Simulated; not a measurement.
**From band curvature to drive current**

Plane-wave DFT, PBE, scalar-relativistic PAW potentials, cutoff 420 eV, no spin-orbit coupling; no spin polarisation. Relaxed crystals whose conduction band edge is a single valley at Γ; masses by central differences along the Cartesian axes of the standard setting.

```tsv
crystal	gap (eV)	gap kind	m_x	m_y	m_z (mₑ)
Ga₂O₃ (C2/m)	2.01	indirect	0.22	0.231	0.211
Ga₂Se₃ (Cc)	1.04	direct	0.16	0.162	0.124
Cs₂O (R-3m)	0.54	indirect	0.367	0.367	0.454
SrSnO₃ (Pm-3m)	1.02	indirect	0.179	0.179	0.179
MgO (Fm-3m)	4.46	direct	0.337	0.337	0.337
TiO₂ (P4_2/mnm)	1.86	direct	1.16	1.16	0.577
```

Take a film 7 nm thick, normal along z, current along x, at 300 K. Work out the injection velocity, the density-of-states capacitance and the confinement shift.

For a non-degenerate gas v_T = √(2k_BT/πm_x) = 5.38×10⁶ cm/s ÷ √(m_x/mₑ); one valley with both spins has C_Q = e²√(m_x m_y)/πħ² = 66.9 μF/cm² × √(m_x m_y)/mₑ; hard walls lift the first subband by ħ²π²/(2m_z t²) = 376 meV nm² ÷ (t² m_z/mₑ).
| crystal | v_T (10⁷ cm/s) | C_Q (μF/cm²) | shift (meV) |
| --- | --- | --- | --- |
| Ga₂O₃ (C2/m) | 1.15 | 15.1 | 36 |
| Ga₂Se₃ (Cc) | 1.34 | 10.8 | 62 |
| Cs₂O (R-3m) | 0.89 | 24.6 | 17 |
| SrSnO₃ (Pm-3m) | 1.27 | 12.0 | 43 |
| MgO (Fm-3m) | 0.93 | 22.5 | 23 |
| TiO₂ (P4_2/mnm) | 0.50 | 77.6 | 13 |

With a gate oxide of 1 nm equivalent thickness (3.45 μF/cm²), which gives the most current per gate overdrive in the ballistic limit?

The gate capacitance is the series value C_G = 1/(1/C_ox + 1/C_Q), and the current goes as C_G v_T: Ga₂Se₃ (Cc) 1.00, SrSnO₃ (Pm-3m) 0.97, Ga₂O₃ (C2/m) 0.92, MgO (Fm-3m) 0.79, Cs₂O (R-3m) 0.76, TiO₂ (P4_2/mnm) 0.47 (relative). For an isotropic mass C_G v_T peaks where C_Q = C_ox, at about 0.05 mₑ. This measure doesn't part those within 10 % of the top value: Ga₂Se₃ (Cc), SrSnO₃ (Pm-3m), Ga₂O₃ (C2/m). C_Q is the degenerate value and v_T the non-degenerate one; at high drain bias only forward-going states fill, which halves C_Q, while degeneracy raises the velocity, so values within about 10 % of each other aren't ranked. Scattering and the charge centroid are left out, and so are side valleys, which confinement lifts less and can make the lowest. Members with gaps over 3 eV here are hard to dope and contact. Compounds of alkali metals are ruled out in practice, since their ions drift in the gate field. In oxides whose conduction band is of d states, electrons tend to self-trap as polarons, and the band mass says little. Where the shift is under 25 meV (Cs₂O (R-3m), MgO (Fm-3m), TiO₂ (P4_2/mnm)) higher subbands (the second lies three shifts above the first) fill in part at 300 K, so C_Q is larger than given. Semilocal functionals give gaps too small and so, as a rule, masses too light.

Cost: about 28 core-minutes for the runs cited, on Intel Xeon Platinum 8488C (Sapphire Rapids), Intel Xeon Platinum 8259CL (Skylake/Cascade Lake), AMD EPYC 9R45 (Zen 5) and other processors (shared hosts).